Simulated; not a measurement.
Runs of the program on CSO. The structure is monoclinic, space group Cm (No. 8). Conventional cell: a = 5.201 Å, b = 7.256 Å, c = 4.245 Å, α = 90.00°, β = 102.67°, γ = 90.00°. S (site symmetry m) has 1 C at 1.56 Å as nearest neighbours. O (site symmetry m) has 1 C at 1.18 Å as nearest neighbours. C (site symmetry m) has 1 O at 1.18 Å as nearest neighbours. The cell comes from a database or a generator and needn't be the stable form of this composition.

| task | level | potentials or basis | k mesh | cutoff (eV) | smearing | basis error allowed | gap on the mesh (eV) | pressure (GPa) | V0 of scaled cells (Å³/atom) | B0 (GPa) | largest force (eV/Å) |
| --- | --- | --- | --- | --- | --- | --- | --- | --- | --- | --- | --- |
| dielectric tensor | PBEsol | all-electron PAW datasets made for the crystal | 7 × 7 × 7 | 940 | fixed | - | 4.91 | - | - | - | - |
| single point | PBEsol | all-electron LAPW, scalar-relativistic | 7 × 7 × 7 | 857 | fermi-dirac 0.05 eV | 0.001 eV/atom | 4.91 | -0.7 | - | - | 1.01 |
| band structure | PBEsol | all-electron PAW datasets made for the crystal | 7 × 7 × 7 | 940 | fermi-dirac 0.05 eV | - | 4.91 | -0.7 | - | - | 1.01 |
| band structure | PBEsol | all-electron LAPW, non-relativistic | 7 × 7 × 7 | 786 | fermi-dirac 0.05 eV | 0.002 eV/atom | 4.91 | (b) | - | - | 1.01 |
| phonons | PBEsol | all-electron LAPW, scalar-relativistic | 7 × 7 × 7 | 835 | fermi-dirac 0.05 eV | 0.002 eV/atom | 4.91 | - | - | - | 1.01 |
| band structure | PBEsol | all-electron LAPW, scalar-relativistic | 7 × 7 × 7 | 786 | fermi-dirac 0.05 eV | 0.002 eV/atom | 4.91 | -0.7 | - | - | 1.01 |
| band structure | LDA | all-electron LAPW, scalar-relativistic | 7 × 7 × 7 | 790 | fermi-dirac 0.05 eV | 0.002 eV/atom | 4.78 | (a) | - | - | 1.40 |
| single point | PBEsol | all-electron LAPW, scalar-relativistic | 4 × 4 × 4 | 786 | fermi-dirac 0.03 eV | 0.002 eV/atom | 4.92 | -0.7 | - | - | 1.01 |
| equation of state | PBEsol | all-electron LAPW, scalar-relativistic | 7 × 7 × 7 | - | fermi-dirac 0.05 eV | 0.001 eV/atom | - | - | 25.78 | (c) | - |
| equation of state | LDA | all-electron LAPW, scalar-relativistic | 7 × 7 × 7 | - | fermi-dirac 0.05 eV | 0.002 eV/atom | - | - | 25.14 | 66 | - |

Alike in all rows: no spin polarisation; cell as given.

Q: Fill in the values left out.

A: (a) -2.2; (b) -0.6; (c) 63.

Caveats: forces of over 1 eV/Å show positions far from the minimum, so gaps and moduli don't describe the material at rest (some runs); an odd mesh through Γ misses points on the zone boundary, where band edges often lie (some runs); the cell was scaled at fixed shape and fractional positions, which overstates the stiffness of a crystal with free parameters, most of all of layers and chains (some runs).

Not every run made on this cell is shown here.

Time and hardware: 10 timed runs behind this took 30 s to 28 min of wall time each (median 4.5 min), on 2 threads of various AMD EPYC, Arm Neoverse and Intel Xeon processors. For example: PBEsol single point (2 runs, 3 atoms), 30 s to 1.8 min each; PBEsol band structure (3 runs, 3 atoms), 80 s to 4.1 min each; LDA band structure (3 atoms), 4.9 min; PBEsol equation of state (3 atoms), 12 min; LDA equation of state (3 atoms), 17 min; PBEsol phonon run, 28 min. Launch command of the longest: `dft run input.yaml --threads 2 --pin off --max-ram 8192MiB --backend cpu --events-out ev --progress --plain --runs-dir out`. The times give a sense of scale, and aren't a controlled comparison. The hosts were shared, so the times are rough. The program was a development build.
